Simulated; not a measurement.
## NbRu3 under changes of volume

One of the cells (14.661 Å³/atom); the others are scaled copies at fixed shape and fractional positions:

```xyz
4
Lattice="3.8851 0.0000 0.0000 0.0000 3.8851 0.0000 0.0000 0.0000 3.8851" Properties=species:S:1:pos:R:3 pbc="T T T"
Ru    1.9426    0.0000    1.9426
Ru    1.9426    1.9426    0.0000
Ru    0.0000    1.9426    1.9426
Nb    0.0000    0.0000    0.0000
```

The cell comes from a database or a generator and needn't be the stable form of this composition.

- Program: an electronic-structure code
- Functional: PBE
- Potentials or basis: built-in PAW
- Cutoff: 420 eV (not typed: the program's choice for these potentials)
- k mesh: 7 × 7 × 7
- Occupations: fermi-dirac, width 0.05 eV
- Spin: no spin polarisation

| volume (Å³/atom) | energy over the lowest point (meV/atom) | pressure (GPa) |
| --- | --- | --- |
| 13.781 | 60.87 | 21.5 |
| 14.074 | 28.40 | 14.2 |
| 14.367 | 8.55 | 7.7 |
| 14.661 | 0.00 | 1.8 |
| 14.954 | 1.59 | -3.4 |
| 15.247 | ? | ? |
| 15.540 | 31.04 | -12.3 |

Task: What does the run at 15.247 Å³/atom give?

Result: Energy over the lowest point 12.26 meV/atom; pressure -8.1 GPa.

Worked out: A Birch-Murnaghan fit of order 3 (a polynomial in V^(-2/3)) to the other rows has its minimum at 14.76 Å³/atom with B0 = V·E''(V) = 268 GPa and B' = 4.5. It gives 12.26 meV/atom at 15.247 Å³/atom, against the run's 12.26, and -dE/dV = -8.1 GPa, against -8.1.

Energies are extrapolated to zero smearing.

Cost: 7 timed runs behind this (PBE single point; inputs of 4 atoms) needed 1.2 to 1.6 s of wall time each (median 1.3 s), on 2 threads of Arm Neoverse V1. Launch command: `dft run input.yaml --threads 2 --pin off --max-ram 5120MiB --backend cpu --events-out ev --progress --plain --runs-dir out`. The hosts were shared, so the times are rough. The program was a development build.
